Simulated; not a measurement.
**How much do the gradients of SO2 depend on the method?**

Cell: a structure deposited in the COD whose atoms were relaxed with PBE, the cell held.

Space group Aea2 (No. 41); a = 6.0700, b = 5.9400, c = 6.1400 Å.

| site | Wyckoff | site symmetry | x | y | z |
| --- | --- | --- | --- | --- | --- |
| S | 4a | ..2 | 0.0000 | 0.0000 | 0.9958 |
| O | 8b | 1 | 0.1398 | 0.6523 | 0.6201 |

One atom of each set is listed; the run and its k-mesh use a cell of 6 atoms with edges of 6.07, 4.27, 4.27 Å.

First run. Computed with an electronic-structure code: DFT, PBE, plane waves and PAW, scalar-relativistic, 420 eV cutoff, Γ-centred 6×8×8 k-points, Fermi–Dirac smearing 0.01 eV.

```tsv
site	V_zz (10²¹ V/m²)	η
S	-15.63	0.62
O	-10.93	0.06
```

Second run. The same atoms and settings, except that the functional is r2SCAN and the cutoff is 500 eV.

Problem. What does the second run give?

Solution. 

```
site    V_zz     η  change of V_zz
   S  -16.21  0.63           -0.58
   O  -11.52  0.07           -0.59
```

The largest change of V_zz is on O, from -10.93 to -11.52. In per cent, |V_zz| changes by +4 on S, +5 on O (all sites that start above 0.5).

For the second run: The largest force is 0.8 eV/Å, so the atoms aren't at the calculated equilibrium and relaxing them would move these values.

Cost: of two timed runs behind this (inputs of 6 atoms), the shorter needed 69 s of wall time and the longer 2.2 min, on one thread of Arm Neoverse V1. Launch command: `dft run input.yaml --threads 1 --pin off --max-ram 3072MiB --backend cpu --events-out ev --progress --plain --runs-dir out`. The hosts were shared, and the program was a development build.
